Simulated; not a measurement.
A band-structure calculation of TaNO from a database of computed structures with a PAW code, at the level PBE. Cell and atoms come from a relaxation with r2SCAN.

```yaml
crystal:
  lattice:
    - [6.5312429076, -1.9284503371, -0.001582999]
    - [6.5312429076, 1.9284503371, -0.001582999]
    - [-2.0400079549, 0.0, 6.4049482787]
  atoms:
    - { symbol: Ta, position: [0.6022888059, 0.6022888059, 0.2078098308] }
    - { symbol: Ta, position: [0.3977111941, 0.3977111941, 0.7921901692] }
    - { symbol: Ta, position: [0.3114531939, 0.3114531939, 0.1950876507] }
    - { symbol: Ta, position: [0.6885468061, 0.6885468061, 0.8049123493] }
    - { symbol: "N", position: [0.7585978544, 0.7585978544, 0.1476347263] }
    - { symbol: "N", position: [0.2414021456, 0.2414021456, 0.8523652737] }
    - { symbol: "N", position: [0.4457433739, 0.4457433739, 0.1369748379] }
    - { symbol: "N", position: [0.5542566261, 0.5542566261, 0.8630251621] }
    - { symbol: O, position: [0.6402777798, 0.6402777798, 0.5064808869] }
    - { symbol: O, position: [0.3597222202, 0.3597222202, 0.4935191131] }
    - { symbol: O, position: [0.8649387565, 0.8649387565, 0.7892356042] }
    - { symbol: O, position: [0.1350612435, 0.1350612435, 0.2107643958] }
kpoints:
  mp_grid: { grid: [8, 8, 4] }
  band_path:
    path:
      - [[0.0, 0.0, 0.0], [-0.2740101732124, 0.2740101732124, -1.945646332875e-18]]
      - [[-0.7259898267876, -0.2740101732124, 4.206353556497e-17], [-0.5, -0.5, 1.377007968676e-17], [0.0, 0.0, 0.0], [-0.5, -0.5, 0.5], [-0.7401604551493, -0.2598395448507, 0.5]]
      - [[-0.2598395448507, 0.2598395448507, 0.5], [1.214535644326e-20, 1.214535644326e-20, 0.5], [0.0, 0.0, 0.0]]
      - [[-0.5, 1.562031318798e-17, 0.5], [0.0, 0.0, 0.0], [-0.5, 8.119231569844e-18, 2.103176778249e-17]]
    npoints: 10
hamiltonian:
  xc: pbe
scf:
  occupations: { method: fermi_dirac, width: 0.02 }
  n_extra_bands: 7
output:
  forces: true
  stress: true
  eigenvalues: true
  write_density: true
  write_potential: true
  elf: true
  volumetric_format: npy
```

In the abridged output below, numbers in square brackets stand for lines, or ends of lines, that were taken out.
```
scf.n_extra_bands = 7 over 48 filled bands (N_el = 96.0): the run solves 55 bands
Pseudopotential: Ta, paw, valence charge 13, recommended cutoff 420 eV (normal)
Pseudopotential: N, paw, valence charge 5, recommended cutoff 420 eV (normal)
Pseudopotential: O, paw, valence charge 6, recommended cutoff 420 eV (normal)
Functional definition: PBE
Crystal: 12 atoms, lattice volume = 161.330 Å³
Basis set: ecut = 420 eV, 3163 PW (Γ)
[1]
NSCF: frozen V_eff on 94 k-points
SCF converged after 9 iterations
Free energy (F): -43547.670229 eV
[2]
--- Per-component energies (eV) ---
  E_band       = -861.772761
  E_kinetic    = 2680.254657
  E_local      = -6805.419222
  E_nonlocal   = 433.359775
  E_hartree    = 2498.663550
  E_xc         = -1406.649454
  E_vxc        = -1494.251379
  E_paw        = -34729.473911
  E_vpaw       = -673.047275
  E_ewald      = -6218.416368
--- Forces (eV/Å), atoms counted from 1 ---
  atom   1  Ta      0.07325      0.00000    -0.15099
  atom   2  Ta    -0.07325      0.00000      0.15099
  atom   3  Ta    -0.09418      0.00000    -0.14553
  atom   4  Ta      0.09418      0.00000      0.14553
  atom   5  N       0.06465      0.00000      0.06430
  atom   6  N     -0.06465      0.00000    -0.06430
  atom   7  N       0.06041      0.00000      0.05032
  atom   8  N     -0.06041      0.00000    -0.05032
  atom   9  O     -0.05850      0.00000      0.01610
  atom  10  O       0.05850      0.00000    -0.01610
  atom  11  O       0.04860      0.00000    -0.02184
  atom  12  O     -0.04860      0.00000      0.02184
--- Stress (GPa, compression-positive) ---
[3]
--- Band table (eV; the first three rows and the last of 78) ---
[4]
```

The rows of the band table are 0: (0, 0, 0) = Γ, 1: (0, 0, 1/4), 2: (0, 0, -1/2) = A, 77: (-1/2, -1/2, -1/2) = M₂.

**Question.** What stood in the gaps? They hold the stress, the Fermi energy and the band table, the symmetry found.

**Answer.**
```
[1]
Symmetry: 4 space group operations
Space group: C2/m (ITA 12)
[2]
Fermi energy:    10.388448 eV
[3]
        4.747309       0.000000      -0.000223
        0.000000       4.605559       0.000000
       -0.000221       0.000000       4.819721
  P = ⅓ Tr σ = 4.7242 GPa (47.242 kbar)
[4]
  k-point 0: bands = […, 7.5464, 8.2065, 8.4199, 8.4455, 8.5101, 8.9545, 11.6969, 11.8962, 12.1893, 12.5631, …]
  k-point 1: bands = […, 7.7296, 7.8417, 8.2574, 8.4400, 8.5644, 8.8327, 11.5523, 12.0964, 12.2582, 12.6831, …]
  k-point 2: bands = […, 7.8496, 8.0096, 8.0977, 8.3318, 8.4340, 9.0154, 11.6100, 11.9025, 12.5704, 12.8729, …]
  k-point 77: bands = […, 7.7267, 7.8218, 8.1741, 8.7346, 8.7916, 8.9749, 11.8134, 12.1334, 12.6527, 12.7432, …]
```
The trailing digits, and the zero of the energies, depend on the potentials and thresholds.

PBE gives an indirect gap of 2.29 eV, from Γ–C (0.60 of the way from Γ) to k = (1/8, 1/8, 1/4); the least direct gap is 2.51 eV at Y₂. The lowest empty level at Y₂ lies only 23 meV higher, so the place of the conduction bottom isn't settled. With the atoms held, the mean pressure is +4.72 GPa (compression positive). The largest force is 0.17 eV/Å.

It took 18 s on 1 × NVIDIA H100 80GB HBM3 with 2 threads of AMD EPYC 7R13 Processor (Zen 3), on a shared host, load about 1.3 per core; peak host memory 1.4 GiB.

(Simulation; spin polarisation is off.)

No spin-orbit coupling is included; it can move band edges with weight on the heavy atoms by tenths of an eV.
